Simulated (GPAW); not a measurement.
The system is CaO.

```
Ca O
1.0
     0.00000    2.40356    2.40356
     2.40356    0.00000    2.40356
     2.40356    2.40356    0.00000
Ca O
1 1
Direct
  0.00000 0.00000 0.00000
  0.50000 0.50000 0.50000
```

The cell is a database's computed one.

```yaml
Program: GPAW 26.7.0
Task: relaxation of cell and atoms
Functional: PBEsol
Dispersion: D3(BJ)
Potentials_or_basis: PAW data sets generated in the run's folder for this functional
Cutoff: 800 eV
Basis: pw
k_mesh: 10 × 10 × 10
Occupations: fermi-dirac, width 0.05 eV
Spin: no spin polarisation
```

At the start: pressure -5.2 GPa; volume 13.89 Å³/atom.

Where does the relaxation end?

Over 4 steps the energy falls by 10.4 meV/atom and the volume is 13.25 Å³/atom (-4.6 %); space group Fm-3m (No. 225, to 0.05 Å).

The path:
```
step  energy change (eV)  largest force (eV/Å)  pressure (GPa)  volume (Å³)
   1              0.0000                0.0000           -5.22        27.77
   2             -0.0077                0.0000           -4.23        27.50
   3             -0.0207                0.0000            0.27        26.44
   4             -0.0208                0.0000           -0.01        26.50
```

Final structure:
```
Ca O
1.0
     0.00000    2.36635    2.36635
     2.36635    0.00000    2.36635
     2.36635    2.36635    0.00000
Ca O
1 1
Direct
  0.00000 0.00000 0.00000
  0.50000 0.50000 0.50000
```

Caveat: the real-space grid changes only in steps as the cell moves.

Time and hardware: the PBEsol+D3(BJ) cell relaxation behind this (2 atoms in its input) took 83 s of wall time on one thread of Arm Neoverse V1. The host was shared with other jobs.
